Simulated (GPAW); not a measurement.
Crystal: WC (Qusongite).

```
W C
1.0
     2.90650    0.00000    0.00000
    -1.45325    2.51710    0.00000
     0.00000    0.00000    2.83660
W C
1 1
Cartesian
  0.0000 0.0000 0.0000
  1.4533 0.8390 1.4183
```

```yaml
Program: GPAW 26.7.0
Task: relaxation of cell and atoms
Functional: PBEsol
Dispersion: D3
Potentials_or_basis: PAW data sets generated in the run's folder for this functional
Cutoff: 800 eV
Basis: pw
k_mesh: 9 × 9 × 8
Occupations: fermi-dirac, width 0.05 eV
Spin: no spin polarisation
```

At the start: pressure -7.7 GPa; volume 10.38 Å³/atom.

Question: How do energy, volume and symmetry change on relaxing?

Answer: Over 5 steps the energy falls by 4.6 meV/atom and the volume is 10.18 Å³/atom (-1.9 %); space group P-6m2 (No. 187, to 0.05 Å).

The path:
| step | energy change (eV) | largest force (eV/Å) | pressure (GPa) | volume (Å³) |
| --- | --- | --- | --- | --- |
| 1 | 0.0000 | 0.0000 | -7.69 | 20.75 |
| 2 | -0.0074 | 0.0000 | -3.51 | 20.53 |
| 3 | -0.0092 | 0.0000 | 0.07 | 20.35 |
| 4 | -0.0092 | 0.0000 | 0.02 | 20.35 |
| 5 | -0.0092 | 0.0000 | -0.01 | 20.35 |

Final structure:
```cif
data_structure
_symmetry_space_group_name_H-M 'P 1'
_symmetry_Int_Tables_number 1
_cell_length_a 2.8864
_cell_length_b 2.8864
_cell_length_c 2.8210
_cell_angle_alpha 90.000
_cell_angle_beta 90.000
_cell_angle_gamma 120.000
_cell_volume 20.35
loop_
_atom_site_label
_atom_site_type_symbol
_atom_site_fract_x
_atom_site_fract_y
_atom_site_fract_z
_atom_site_occupancy
W1 W 0.00000 0.00000 0.00000 1
C1 C 0.66667 0.33333 0.50000 1
```

Caveat: the real-space grid changes only in steps as the cell moves; pairwise dispersion overbinds metals, which lowers pressure and volume.

Run time: the PBEsol+D3 cell relaxation behind this (2 atoms in its input) took 75 s on one thread of Arm Neoverse V1. The host was shared with other jobs.
